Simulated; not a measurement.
**BaO: relaxation of cell and atoms with PBEsol**

The system is BaO.

```
Ba O
1.0
     0.00000    2.75000    2.75000
     2.75000    0.00000    2.75000
     2.75000    2.75000    0.00000
Ba O
1 1
Direct
  0.00000 0.00000 0.00000
  0.50000 0.50000 0.50000
```

```yaml
Program: an electronic-structure code
Task: relaxation of cell and atoms
Functional: PBEsol
Potentials_or_basis: all-electron LAPW, scalar-relativistic
Basis_error_allowed: 0.001 eV/atom
k_mesh: 8 × 8 × 8
Occupations: fermi-dirac, width 0.05 eV
Spin: no spin polarisation
Target_pressure: 10 GPa
```

The relaxed volume is 18.68 Å³/atom and the relaxed cell is a = 3.753 Å, b = 3.753 Å, c = 3.753 Å, α = 60.00°, β = 60.00°, γ = 60.00°. The space group after relaxing (to 0.05 Å) is Fm-3m (No. 225) and the energy change on relaxing (the enthalpy is what falls) is +56.7 meV/atom. The ionic steps are 6, the pressure after relaxing is 10.0 GPa and the band gap on the k mesh is 1.39 eV.

Step by step:
```csv
step,energy change (eV),largest force (eV/Å),volume (Å³)
1,0.0000,0.0000,41.59
2,0.2376,0.0000,35.80
3,0.0966,0.0000,37.65
4,0.1122,0.0000,37.39
5,0.1133,0.0000,37.37
6,0.1133,0.0000,37.37
```

Final structure:
```cif
data_structure
_symmetry_space_group_name_H-M 'P 1'
_symmetry_Int_Tables_number 1
_cell_length_a 3.7526
_cell_length_b 3.7526
_cell_length_c 3.7526
_cell_angle_alpha 60.000
_cell_angle_beta 60.000
_cell_angle_gamma 60.000
_cell_volume 37.37
loop_
_atom_site_label
_atom_site_type_symbol
_atom_site_fract_x
_atom_site_fract_y
_atom_site_fract_z
_atom_site_occupancy
Ba1 Ba 0.00000 0.00000 0.00000 1
O1 O 0.50000 0.50000 0.50000 1
```

Wall time 11 s on 1 thread of Intel(R) Xeon(R) 6975P-C (Granite Rapids), with other jobs on the host, peak memory 0.3 GiB.

Caveat: spin-orbit coupling is left out, which moves the levels of the heavy elements. A k mesh can miss the band edges.
